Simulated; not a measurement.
# AgI: response to strain, part 2 of 2

AgI is deformed so: zz strain of +2 %. What stress and forces result, by LAPW, PAW and all-electron datasets made for the crystal?

DFT PBE; a database cell (COD). «Crystal datasets» are all-electron PAW datasets made for this crystal. Earlier steps stand in the parts before.

## 5. All-electron PAW on datasets made for the crystal

input.yaml

```yaml
crystal:
  lattice:
    - [4.5800015808, 0.0, 0.0]
    - [-2.2900007904, 3.9663977183, 0.0]
    - [0.0, 0.0, 7.6602]
  atoms:
    - { symbol: Ag, position: [0.3333333333, 0.6666666667, 0.0] }
    - { symbol: Ag, position: [0.6666666667, 0.3333333333, 0.5] }
    - { symbol: I, position: [0.3333333333, 0.6666666667, 0.375] }
    - { symbol: I, position: [0.6666666667, 0.3333333333, 0.875] }
kpoints:
  mp_grid: { grid: [8, 8, 4] }
scf:
  occupations: { method: fermi_dirac, width: 0.01 }
hamiltonian:
  xc: pbe
  pseudopotentials: { kind: all_electron, datasets: crystal }
output:
  forces: true
  stress: true
  eigenvalues: true
  efg: { contact_densities: true }
```

Command:

```bash
$ dft run input.yaml --threads 1 --pin off --max-ram 4096MiB --backend cpu --events-out ev --progress --plain --runs-dir out
```

What it wrote:

```text
hamiltonian.pseudopotentials.datasets: crystal makes datasets for this crystal and solves the spheres of its atoms anew in each pass: cutoff 240.0 eV, the density's 960.0 eV; for an error of 0.50 meV an atom under PBE, 2.0 meV for the cell; an energy difference from a run of another recipe may be off by several times the error for the cell, under r2SCAN by more, where some 0.1 meV an atom stays at smaller errors; Ag in spheres of 1.376 Å, 11 of its electrons in bands, 8 on its site; I in spheres of 1.376 Å, 7 of its electrons in bands, 10 on its site; only band paths and densities of states list, in semicore columns, the levels of the semicore shells that are solved separately: 4s of Ag, 4p of Ag, 4d of I
Ag, I: output.efg is read without spin–orbit coupling, which moves field gradients at and beside such atoms by some per cent and up to a factor of two; PAW files take it under magnetization.noncollinear and magnetization.spin_orbit
Engine: dft
Pseudopotentials: kind: all_electron
Pseudopotential: Ag, paw, valence charge 19, recommended cutoff 240 eV (normal), Koelling and Harmon's equation, gaussian nucleus
Pseudopotential: I, paw, valence charge 17, recommended cutoff 240 eV (normal), Koelling and Harmon's equation, gaussian nucleus
Functional definition: PBE
  parameter kappa = 0.804
  parameter beta = 0.06672455060314922
  exchange = pbe_x(kappa = kappa, mu = beta*pi^2/3)
  correlation = pbe_c(beta = beta)
Crystal: 4 atoms, lattice volume = 139.156 Å³
Basis set: ecut = 240 eV, 1141 PW (Γ), exchange–correlation on 48×48×80 points (8 copies of the dense FFT grid, shifted against one another)
Bands: 22, of which v1, the nominal top of the filled ones, is band 18 counted from 1 (17 counted from 0)
Symmetry: 12 space group operations
Space group: P63mc (ITA 186), of the structure as read, at distance tolerance 5.2e-5 Å
k-points: 30 of 256 (time reversal used)
Non-local potential: Ag, projectors of the file, l = 0: 1, l = 1: 1, l = 2: 2
Non-local potential: I, projectors of the file, l = 0: 1, l = 1: 1
PAW form: soft (Blöchl's): semilocal exchange-correlation on the pseudo side does not see the compensation charge
PAW one-centre angular grid: Ag, 590 points (default); XC on its mesh's 1875 points in the sphere
PAW one-centre angular grid: I, 110 points (default); XC on its mesh's 1859 points in the sphere
Initial density: superposition of atomic densities (neutral atoms: chi_scale 0, normalization atom)
Initial wavefunctions: pseudopotential atomic-orbital guess
Functional: x = pbe(κ = 0.804, μ = 0.2195149727645171), c = pbe(β = 0.06672455060314922)
iter 1 solved again at ethr=2.28e-3 eV; its pass at ethr=1.00e-1 eV (dr2=8.20e-1 eV) is discarded
SCF iter   1: F=—  HF=-676597.612895 eV  |F-HF|=—  |Δ(HF+E_count)|=         —  Δρ=1.83e-2  dr2=6.92e-1  ethr=2.28e-3  ⟨swp⟩=5.6  Hψ=3812  notcnv=0
preconditioner: auto → Resta (q_TF=auto, 2.178 Å⁻¹)  ε∞=6.6  [insulator: Δε(μ)=1.189 eV  Ē_g=7.980 eV  σ=0.010 eV  W_gap=1.00  n_scr=22 (ndim 8)  ℏωp=18.9 eV  f_vac=0.048  D(μ)=0.00/eV (n_scr^D=0)  ε∞_Penn≈6.6]
SCF iter   2: F=—  HF=-676597.439670 eV  |F-HF|=—  |Δ(HF+E_count)|=   1.73e-1  Δρ=6.96e-3  dr2=9.13e-2  ethr=1.92e-3  ⟨swp⟩=3.0  Hψ=1430  notcnv=0  defer=1
SCF iter   3: F=—  HF=-676597.420486 eV  |F-HF|=—  |Δ(HF+E_count)|=   1.92e-2  Δρ=3.03e-3  dr2=1.43e-2  ethr=2.54e-4  ⟨swp⟩=3.6  Hψ=1815  notcnv=0  defer=5
SCF iter   4: F=—  HF=-676597.424742 eV  |F-HF|=—  |Δ(HF+E_count)|=   4.26e-3  Δρ=1.66e-3  dr2=3.73e-3  ethr=3.98e-5  ⟨swp⟩=3.6  Hψ=1935  notcnv=0  defer=6
SCF iter   5: F=—  HF=-676597.425689 eV  |F-HF|=—  |Δ(HF+E_count)|=   9.47e-4  Δρ=7.95e-4  dr2=1.05e-3  ethr=1.04e-5  ⟨swp⟩=2.4  Hψ=1530  notcnv=0  defer=3
iter 6 solved again at ethr=1.95e-7 eV; its pass at ethr=2.91e-6 eV (dr2=7.03e-5 eV) is discarded
SCF iter   6: F=—  HF=-676597.426018 eV  |F-HF|=—  |Δ(HF+E_count)|=   3.29e-4  Δρ=1.90e-4  dr2=7.09e-5  ethr=1.95e-7  ⟨swp⟩=2.7  Hψ=2862  notcnv=0  defer=3
SCF iter   7: F=—  HF=-676597.426085 eV  |F-HF|=—  |Δ(HF+E_count)|=   6.69e-5  Δρ=1.31e-4  dr2=2.73e-5  ethr=1.95e-7  ⟨swp⟩=3.1  Hψ=1345  notcnv=0  defer=3
SCF iter   8: F=—  HF=-676597.426124 eV  |F-HF|=—  |Δ(HF+E_count)|=   3.87e-5  Δρ=1.86e-5  dr2=7.61e-7  ethr=7.58e-8  ⟨swp⟩=3.2  Hψ=1630  notcnv=0  defer=5
SCF iter   9: F=—  HF=-676597.426126 eV  |F-HF|=—  |Δ(HF+E_count)|=   2.23e-6  Δρ=1.00e-5  dr2=2.19e-7  ethr=2.11e-9  ⟨swp⟩=3.1  Hψ=1603  notcnv=0  defer=2
SCF iter  10: F=-676597.426126 eV  HF=-676597.426126 eV  |F-HF|=1.05e-8  |Δ(HF+E_count)|=   3.76e-7  Δρ=1.72e-6  dr2=5.77e-9  ethr=6.09e-10  ⟨swp⟩=3.1  Hψ=1695  notcnv=0  defer=2
SCF 1 converged in 10 iterations: F = -676597.426128 eV  dr2 = 5.77e-9
  Residual-converged pass: ⟨swp⟩=3.4  Hψ=1717  notcnv=0  max |occ|·‖R‖ = 6.6e-6 eV (tolerance 6.7e-6 eV)  dr2=5.78e-9  dr2_onsite=2.68e-9  max |Δocc| = 0.0e0
SCF converged after 10 iterations
Free energy (F): -676597.426128 eV
Harris-Foulkes:  -676597.426128 eV  (|F-HF|=1.05e-8)
Internal energy: -676597.426128 eV  (E = F + TS)
E sigma→0 (E₀):  -676597.426128 eV
Past the cutoff: the bands carry plane waves up to 1.75 times it, of which those up to 1.5 times it add -0.000315 eV an atom, each by itself; the spheres take 0.000407 eV an atom off the energy for waves past 1.75 times it
By the cutoff:   a pressure is off by up to 0.006 GPa (1.2 times the spheres' own share and the shells' term, over an atom's volume, and 0.004 GPa: a bound that held against runs at twice the plane waves)
Past the cutoffs: a stress includes 0.0016 GPa for waves and charges beyond them, in addition to the slope of what the spheres take
In the spheres:  the bands' charges fall short by 6.0e-7 e at most (sound up to 1e-3), those of shells solved beside the bands by 1.8e-7 e (sound up to 5e-4)
Fermi energy:    8.557329 eV
--- Per-component energies (eV) ---
  The terms above E_closure are by the made datasets' own strengths, without shells solved beside the bands.
--- Forces (eV/Å), atoms counted from 1 ---
  atom   1  Ag     0.00000000     0.00000000     0.10274824
  atom   2  Ag     0.00000000    -0.00000000     0.10274824
  atom   3  I     -0.00000000    -0.00000000    -0.10274594
  atom   4  I     -0.00000000     0.00000000    -0.10274594
  max |Σ_I F_I| component: 4.60e-6 eV/Å
--- Stress (GPa, compression-positive) ---
        1.740488       0.000000       0.000000
       -0.000000       1.740488       0.000000
       -0.000000       0.000000       0.641738
  P = ⅓ Tr σ = 1.3742 GPa (13.742 kbar)
  It holds what live shells' own plane waves past their cutoff add
--- PAW observables at the nuclei: V_zz in 10²¹ V/m², potentials from the cell's mean, atoms counted from 1 ---
  atom   1  Ag V_zz =    +0.918576   η = 0.0000   by run symmetry: allowed
            electrostatic potential = -7473.632405 V   contact ρ = 948377.730615 e/Å³
  atom   2  Ag V_zz =    +0.918576   η = 0.0000   by run symmetry: allowed
            electrostatic potential = -7473.632405 V   contact ρ = 948377.730615 e/Å³
  atom   3  I  V_zz =    +0.694675   η = 0.0000   by run symmetry: allowed
            electrostatic potential = -8887.273349 V   contact ρ = 1603735.640795 e/Å³
  atom   4  I  V_zz =    +0.694675   η = 0.0000   by run symmetry: allowed
            electrostatic potential = -8887.273349 V   contact ρ = 1603735.640795 e/Å³
--- Band table (eV; the first three rows and the last of 30) ---
  k-point 0: bands = ["-4.8677", "-4.6055", "3.7388", "3.7388", "3.7683", "3.8325", "3.8660", "3.8660", "4.8171", "4.8171", "4.9032", "4.9032", "5.0027", "7.2331", "7.2331", "7.7511", "7.8833", "7.8833", "9.2245", "10.5837"]
  k-point 1: bands = ["-4.8308", "-4.6454", "3.7381", "3.7533", "3.7537", "3.7537", "3.8432", "3.8432", "4.8324", "4.8324", "4.8938", "4.8938", "5.3630", "7.1185", "7.3237", "7.3237", "7.7828", "7.7828", "9.8653", "10.6160"]
  k-point 2: bands = ["-4.7396", "-4.7396", "3.7021", "3.7021", "3.7945", "3.7945", "3.7945", "3.7945", "4.8660", "4.8660", "4.8660", "4.8660", "6.1678", "6.1678", "7.5484", "7.5484", "7.5484", "7.5484", "10.5289", "10.5289"]
  k-point 29: bands = ["-4.5168", "-4.5168", "3.7299", "3.7299", "3.9211", "3.9211", "4.1602", "4.1602", "4.8166", "4.8166", "5.0241", "5.0241", "5.1519", "5.1519", "6.0672", "6.0672", "6.7069", "6.7069", "11.6760", "11.6760"]
```

It took 25 s on 1 thread of Arm Neoverse V1, shared host; peak memory 0.65 GiB.

Result: pressure 1.37 GPa; gap on the k mesh 1.34 eV; largest force 0.103 eV/Å; Vzz Ag1 0.92 (η = 0.00), I3 0.69 (η = 0.00) (10²¹ V/m²).

## 6. Side by side

Stress (GPa, compression positive):

| method | xx | yy | zz | yz | xz | xy |
| --- | --- | --- | --- | --- | --- | --- |
| LAPW | 1.74 | 1.74 | 0.64 | 0.00 | 0.00 | 0.00 |
| PAW | 1.73 | 1.73 | 0.63 | 0.00 | 0.00 | 0.00 |
| crystal datasets | 1.74 | 1.74 | 0.64 | 0.00 | 0.00 | 0.00 |

Forces (eV/Å):

| atom | LAPW x | LAPW y | LAPW z | PAW x | PAW y | PAW z | crystal datasets x | crystal datasets y | crystal datasets z |
| --- | --- | --- | --- | --- | --- | --- | --- | --- | --- |
| Ag1 | 0.000 | 0.000 | 0.103 | 0.000 | 0.000 | 0.102 | 0.000 | 0.000 | 0.103 |
| Ag2 | 0.000 | 0.000 | 0.103 | 0.000 | 0.000 | 0.102 | 0.000 | 0.000 | 0.103 |
| I3 | 0.000 | 0.000 | -0.103 | 0.000 | 0.000 | -0.102 | 0.000 | 0.000 | -0.103 |
| I4 | 0.000 | 0.000 | -0.103 | 0.000 | 0.000 | -0.102 | 0.000 | 0.000 | -0.103 |

```
          method  pressure (GPa)  gap on the k mesh (eV)  largest force (eV/Å)  Vzz Ag1 (10²¹ V/m²)  Vzz I3 (10²¹ V/m²)  SCF cycles, all passes
            LAPW            1.37                    1.34                 0.103                    –                   –                       9
             PAW            1.36                    1.34                 0.102                 0.92                0.70                       8
crystal datasets            1.37                    1.34                 0.103                 0.92                0.69                      10
```

## 7. Summary of results

What follows sums up all 2 parts.

| quantity | value |
| --- | --- |
| pressure | LAPW 1.37, PAW 1.36, crystal datasets 1.37 GPa |
| largest shear or deviatoric stress (LAPW) | 0.73 GPa |

**Reading.** The largest part of the stress beyond the pressure is 0.73 GPa in size, in the zz component; the atoms are carried along and not relaxed. No run of the undeformed cell stands beside it, so the pressure holds what the given cell had before the change. PAW: stress within 0.01 GPa of LAPW, forces within 1 meV/Å. Crystal datasets: stress within 0.01 GPa of LAPW, forces within 1 meV/Å. Spin-orbit coupling is left out, though the cell holds I; in elements this heavy it can shift bands and gaps by tenths of an eV.

These are semilocal Kohn-Sham gaps, which aren't the measured quantity. Such gaps usually fall short of the measured ones; spin-orbit coupling, left out here, narrows gaps with I, so the two errors partly cancel.
